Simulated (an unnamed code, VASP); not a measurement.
Two plane-wave programs on Si

```
Si
1.0
     2.44400    0.00000    0.00000
    -1.22200    2.11657    0.00000
     0.00000    0.00000    4.15200
Si
2
Direct
  0.33333 0.66667 0.25000
  0.66667 0.33333 0.75000
```

This isn't the form of Si at room conditions, which is diamond.

Alike in both runs: task relaxation of cell and atoms; functional LDA; k mesh 15 × 15 × 8; occupations fermi-dirac, width 0.05 eV; no spin polarisation.

```csv
,VASP,unnamed code
version,VASP 6.6.1,unnamed code
potentials or method,"VASP PAW LDA potentials, release 64 (Si)","plane waves, PAW"
plane-wave cutoff (eV),600,420
valence electrons in the cell,8,8
```

```csv
,VASP,unnamed code,unnamed code less VASP
relaxed volume (Å³/atom),13.78,13.77,-0.010
relaxed cell length with the largest relative difference (Å),4.509,4.507,-0.0019
energy change over the relaxation (meV/atom),-320,-318,+2.5
```

Caveats: the volume moved by over 15 % (VASP); the volume moved by +28 % from the deposited cell, more than functionals usually miss.
